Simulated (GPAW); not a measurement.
Crystal: Mg3Si.

```
CELL_PARAMETERS angstrom
3.12725 0.00000 0.00000
0.00000 4.93519 0.00000
0.00000 0.00000 5.19634
ATOMIC_POSITIONS crystal
Si 0.50000 0.00000 0.16437
Mg 0.50000 0.50000 0.84138
Mg 0.00000 0.50000 0.32648
Mg 0.00000 0.00000 0.66778
```

The cell comes from a database or a generator and needn't be the stable form of this composition.

Base run:

| Item | Value |
| --- | --- |
| Program | GPAW 26.7.0 |
| Functional | PBEsol |
| Potentials or basis | PAW data sets generated in the run's folder for this functional |
| Cutoff | 800 eV |
| Basis | pw |
| k mesh | 6 × 4 × 4 |
| Occupations | fermi-dirac, width 0.05 eV |
| Spin | no spin polarisation |

Its results: pressure -1.3 GPa; largest force 0.047 eV/Å.

Question: The run is repeated on the same cell with these changes: functional from PBEsol to LDA; potentials or basis from PAW data sets generated in the run's folder for this functional to the program's PAW data sets (release 1.2.1) made for this functional. What comes out?

Answer: Pressure -2.8 GPa; largest force 0.039 eV/Å.

Not every run made on this cell is shown here.

Wall time of the runs with 4 atoms in the input: LDA band structure, 3.5 min on one thread of Arm Neoverse V2; PBEsol band structure, 4.4 min on one thread of Arm Neoverse V1. The times give a sense of scale, and aren't a controlled comparison. The hosts were shared with other jobs, which can slow a run.
